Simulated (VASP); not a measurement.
Input of a VASP 6.6.1 run:

INCAR

```
SYSTEM = BAs
PREC = Accurate ; ENCUT = 520
EDIFF = 1E-6 ; ISMEAR = 0
SIGMA = 0.05 ; LREAL = .False.
LASPH = .True. ; NELM = 80
ALGO = Normal ; ISIF = 2
LWAVE = .False. ; LCHARG = .False.
GGA = PS ; NBANDS = 11
```

The input KPOINTS:

```
regular mesh
0
Gamma
  10 10 10
  0 0 0
```

POSCAR

```
BAs
1.0
    0.0000000000      2.3765575000      2.3885000000
    2.4004425000      0.0000000000      2.3885000000
    2.4004425000      2.3765575000      0.0000000000
B As
1 1
Direct
    0.0000000000      0.0000000000      0.0000000000
    0.7500000000      0.7500000000      0.7500000000
```

Potentials or basis: VASP PAW PBE potentials, release 64 (B, As).

The run is started by

```sh
$ cat potpaw_PBE.64/B/POTCAR potpaw_PBE.64/As/POTCAR > POTCAR
$ mpirun -np 1 vasp_std > vasp.out
```

(1) Predict the pressure.

(2) What does it give for the band gap on the k mesh?

## Answers

(1) 0.1 GPa.

(2) 0.96 eV, indirect (least direct gap 3.16 eV).

Caveat: the PAW data sets were made with another functional, which shifts forces and pressure a little.

Timing: the PBEsol single point behind this (2 atoms in its input) took 28 s of wall time on one MPI rank of Intel Xeon Platinum 8488C (Sapphire Rapids). The host was shared with other jobs, which can slow a run.
